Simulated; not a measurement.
Input and command of a calculation (plane waves; scalar-relativistic PAW potentials unless the input names others):

```yaml
crystal:
  lattice:
    - [1.797503265, 1.0377889939, 9.2542660307]
    - [-1.797503265, 1.0377889939, 9.2542660307]
    - [0.0, -2.0755779879, 9.2542660307]
  atoms:
    - { symbol: Ti, position: [0.6195569707, 0.6195569707, 0.6195569707] }
    - { symbol: Ti, position: [0.3804430293, 0.3804430293, 0.3804430293] }
    - { symbol: Te, position: [0.2209183119, 0.2209183119, 0.2209183119] }
    - { symbol: Te, position: [0.7790816881, 0.7790816881, 0.7790816881] }
    - { symbol: P, position: [0.0, 0.0, 0.0] }
basis:
  ecutwfc: 500
kpoints:
  mp_grid: { grid: [12, 12, 12] }
hamiltonian:
  xc: r2scan
  pseudopotentials: { kind: nc }
scf:
  occupations: { method: gaussian, width: 0.1 }
  max_iter: 75
output:
  forces: true
  eigenvalues: true
  stress: true
magnetization:
  spin_polarized: true
  spin_orbit: true
```

```bash
dft run input.yaml --threads 2 --pin off --max-ram 5120MiB --backend cpu --events-out ev --progress --plain --runs-dir out
```

Q: What is wrong with this input?

A: The program refuses it, because of spin-orbit coupling on scalar files and without noncollinear: true (magnetization: not typed → {"spin_polarized": true, "spin_orbit": true}; hamiltonian.pseudopotentials: not typed → {"kind": "nc"}). Without those keys it is accepted.

Abridged log:
```
Error: 2 input errors — fix all and re-run
  1. inconsistent input (magnetization.spin_orbit, magnetization.noncollinear): true requires noncollinear: true — spin–orbit coupling acts on 2-spinor wavefunctions; set both flags
  2. inconsistent input (magnetization.spin_orbit, hamiltonian.pseudopotentials.kind): true requires a fully-relativistic hamiltonian.pseudopotentials.kind (nc_fr or paw_fr), or kind: all_electron without datasets and paw, which then solves Dirac's equation on LAPW. paw_fr resolves this project's PAW files (source: dft) by j as it reads them
```